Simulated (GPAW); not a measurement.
Runs of GPAW 26.7.0 on ZrO2. The structure is cubic, space group Fm-3m (No. 225). Conventional cell: a = 5.090 Å, b = 5.090 Å, c = 5.090 Å, α = 90.00°, β = 90.00°, γ = 90.00°. Zr (site symmetry m-3m) has 8 O at 2.20 Å as nearest neighbours. O (site symmetry -43m) is surrounded by 4 Zr at 2.20 Å. Measurements of this composition are mostly on another form, of space group No. 14.

```csv
task,level,potentials or basis,cell,smearing,optimizer,fmax,max steps,convergence,target pressure,gap on the mesh (eV),pressure (GPa),relaxed volume (Å³/atom)
relaxation of cell and atoms,RPBE+D3(BJ),"the program's PAW data sets (release 1.2.1) made for this functional, pw",relaxed,fermi-dirac 0.05 eV,BFGS,0.02 eV/Å,100,density=1e-05 forces=0.0001,-,3.64,-0.1,(b)
single point,PBE,"GPAW PAW data sets (gpaw-data 1.2.1), pw",as given,gaussian 0.029 eV,-,-,-,-,-,3.41,1.7,-
single point,RPBE,"the program's PAW data sets (release 1.2.1) made for this functional, pw",as given,gaussian 0.05 eV,-,-,-,-,-,3.45,6.9,-
relaxation of cell and atoms,revPBE+D4,"the program's PAW data sets (release 1.2.1) made for this functional, pw",relaxed to 2 GPa,fermi-dirac 0.05 eV,FIRE,0.05 eV/Å,60,density=1e-05 forces=0.0001,2 GPa,3.48,1.3,-
relaxation of cell and atoms,RPBE+D4,"the program's PAW data sets (release 1.2.1) made for this functional, pw",relaxed,fermi-dirac 0.05 eV,BFGS,0.01 eV/Å,60,density=1e-05 forces=0.0001,-,3.46,0.0,10.92
relaxation of cell and atoms,revPBE+D3(BJ),"the program's PAW data sets (release 1.2.1) made for this functional, pw",relaxed,fermi-dirac 0.05 eV,BFGS,0.02 eV/Å,40,density=1e-05 forces=0.0001,-,3.46,0.0,(a)
single point,PBE,"GPAW PAW data sets (gpaw-data 1.2.1), pw",as given,gaussian 0.03 eV,-,-,-,-,-,3.41,1.7,-
relaxation of cell and atoms,BLYP+D4,"PAW data sets generated in the run's folder for this functional, pw",relaxed,fermi-dirac 0.05 eV,BFGS,0.02 eV/Å,60,density=1e-05 forces=0.0001,-,3.48,0.1,-
```

Alike in all rows: no spin polarisation; k mesh 9 × 9 × 9; cutoff (eV) 800.

Q: Estimate the missing entries.

A: (a) 10.88; (b) 10.23.

Caveats: an odd mesh through Γ misses points on the zone boundary, where band edges often lie; the real-space grid changes only in steps as the cell moves (some runs); the relaxation stopped at its first step, so nothing moved (some runs).

A k mesh can miss the band edges, and the runs leave out spin-orbit coupling on Zr.

Wall-clock times with 3 atoms in the input: PBE single point (2 runs), 31 s each; RPBE single point, 32 s; BLYP+D4 cell relaxation, 33 s; revPBE+D3(BJ) cell relaxation, 59 s; RPBE+D3(BJ) cell relaxation, 81 s; RPBE+D4 cell relaxation, 2.1 min; revPBE+D4 cell relaxation, 2.8 min. They ran on one thread of Arm Neoverse V1 or Arm Neoverse V2. Each time covers all that its run computed. The hosts were shared with other jobs.
